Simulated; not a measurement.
SiPbO3, one structure, two calculations

Cell: a COD entry, ions relaxed with PBE at fixed cell.

Space group P2/c (No. 13); a = 11.2300, b = 7.0800, c = 12.9508 Å, β = 119.57°.

| site | Wyckoff | site symmetry | x | y | z |
| --- | --- | --- | --- | --- | --- |
| Si1 | 4g | 1 | 0.5360 | 0.8715 | 0.1532 |
| Si5 | 4g | 1 | 0.8616 | 0.5929 | 0.3901 |
| Si9 | 4g | 1 | 0.2476 | 0.8212 | 0.9631 |
| Pb13 | 4g | 1 | 0.1269 | 0.9397 | 0.6733 |
| Pb17 | 4g | 1 | 0.4389 | 0.6192 | 0.8490 |
| Pb21 | 4g | 1 | 0.8030 | 0.6935 | 0.0960 |
| O25 | 2c | -1 | 0.0000 | 0.5000 | 0.5000 |
| O27 | 2f | 2 | 0.5000 | 0.7679 | 0.2500 |
| O29 | 4g | 1 | 0.8177 | 0.7670 | 0.4510 |
| O33 | 4g | 1 | 0.3864 | 0.9481 | 0.0442 |
| O37 | 4g | 1 | 0.5970 | 0.7075 | 0.1040 |
| O41 | 4g | 1 | 0.6369 | 0.0511 | 0.2111 |
| O45 | 4g | 1 | 0.9030 | 0.7101 | 0.3030 |
| O49 | 4g | 1 | 0.2474 | 0.5765 | 0.6665 |
| O53 | 4g | 1 | 0.2799 | 0.6307 | 0.9121 |
| O57 | 4g | 1 | 0.1367 | 0.9566 | 0.8571 |

One atom of each set is listed.

First run. All values are calculated (DFT, PBE, plane waves and PAW, scalar-relativistic, 420 eV cutoff, Γ-centred 2×3×2 k-points, Fermi–Dirac smearing 0.02 eV), not measured.

| site | V_zz (10²¹ V/m²) | η |
| --- | --- | --- |
| Si5 | -3.30 | 0.65 |
| Si9 | 1.92 | 0.82 |
| Pb13 | -28.3 | 0.97 |
| Pb17 | -26.1 | 0.20 |
| Pb21 | -19.33 | 0.99 |
| O25 | 9.53 | 0.19 |
| O27 | 7.81 | 0.67 |
| O29 | 8.45 | 0.42 |
| O37 | 4.61 | 0.80 |
| O41 | -5.73 | 0.84 |
| O45 | 4.35 | 0.69 |
| O49 | 5.34 | 0.25 |
| O53 | -5.29 | 0.72 |
| O57 | 4.05 | 0.64 |

Second run. The same atoms and settings, except that the functional is r2SCAN and the cutoff is 500 eV.

Q: Given the first result, estimate the second.

A: 

```
site   V_zz     η  change of V_zz
 Si5  -3.35  0.64           -0.05
 Si9   1.91  0.84           -0.01
Pb13  -29.9  0.90           -1.62
Pb17  -28.5  0.17           -2.46
Pb21  -21.0  0.87           -1.62
 O25   9.48  0.20           -0.05
 O27   7.73  0.66           -0.08
 O29   8.40  0.41           -0.05
 O37   4.56  0.79           -0.05
 O41  -5.58  0.85           +0.15
 O45   4.29  0.71           -0.06
 O49   5.28  0.24           -0.06
 O53  -5.14  0.73           +0.15
 O57   4.05  0.65            0.00
```

The largest change of V_zz is on Pb17, from -26.1 to -28.5. In per cent, |V_zz| changes by 0 to +2 on Si, +6 to +9 on Pb, -3 to 0 on O (all sites that start above 0.5). The table leaves out 2 of the 16 sites, with |V_zz| up to 7.88; their tensors move by 0.08 at most along any direction. The statements above cover all sites.

Spin–orbit coupling is left out, which by the program's warning shifts gradients at and beside heavy atoms such as Pb by some per cent, and by up to a factor of two.
For the second run: The largest force is 0.4 eV/Å, so the atoms aren't at the calculated equilibrium and relaxing them would move these values.

Cost: of two timed runs behind this (inputs of 60 atoms), the shorter needed 86 s of wall time and the longer 2.7 min, on 4 threads of Intel Xeon Platinum 8488C (Sapphire Rapids). Launch command: `dft run input.yaml --threads 4 --pin off --max-ram 8192MiB --backend cpu --events-out ev --progress --plain --runs-dir out`. The hosts were shared with other jobs. The program was a development build.
